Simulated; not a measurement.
## A relaxed cell of CaCO₃ against its rivals

Atoms and cell were relaxed at zero pressure (3.1 % in volume from the start). The relaxed cell:

```yaml
crystal:
  lattice:
    - [2.52151, 4.36739, 0.00000]
    - [-2.52151, 4.36739, 0.00000]
    - [0.00000, -2.91159, 5.75102]
  atoms:
    - { symbol: Ca, position: [0.00000, 0.00000, 0.00000] }
    - { symbol: Ca, position: [0.50000, 0.50000, 0.50000] }
    - { symbol: C, position: [0.25000, 0.25000, 0.75000] }
    - { symbol: C, position: [0.75000, 0.75000, 0.25000] }
    - { symbol: O, position: [0.50694, 0.99306, 0.75000] }
    - { symbol: O, position: [0.25000, 0.50694, 0.75000] }
    - { symbol: O, position: [0.99306, 0.25000, 0.75000] }
    - { symbol: O, position: [0.49306, 0.00694, 0.25000] }
    - { symbol: O, position: [0.75000, 0.49306, 0.25000] }
    - { symbol: O, position: [0.00694, 0.75000, 0.25000] }
```

Space group R-3c (No. 167); conventional cell a = 5.043 Å, b = 5.043 Å, c = 17.253 Å, α = 90.00°, β = 90.00°, γ = 120.00°.

All energies were calculated with an electronic-structure code (PBE; 420 eV; 5×5×5 Γ-centred mesh; fermi-dirac occupations of width 0.100 eV). Spin: none; no U, no spin-orbit coupling.

Question: Where does it lie against the elements?

Answer: -2.275 eV an atom at 0 K against the elements' lowest computed crystals and the free molecules of gases, with no empirical correction.

Question: Is it stable against splitting into other phases?

Answer: Among the phases that we computed and relaxed alike, the lowest mixture with other formulas is 60 % CO₂ + 40 % CaO (shares of atoms). The cell lies 286 meV an atom below it, so this formula doesn't split. No lower structure of the same formula is in the table beyond the error of 20 meV, so it is stable at this level.

The start was: a database entry at a slightly scaled volume.

Caveats: differences under 20 meV an atom lie within the error of meshes and cutoff; the relaxation keeps the start's symmetry, so a distorted cell may lie lower.

The run behind this (10 atoms in its input) needed 67 s of wall time on 2 threads of Arm Neoverse V1, with a peak memory of 0.44 GiB. Command: `dft run input.yaml --threads 2 --pin off --max-ram 3584MiB --backend cpu --events-out ev --progress --plain --runs-dir out`. The host was shared, so the time is rough. The program was a development build.
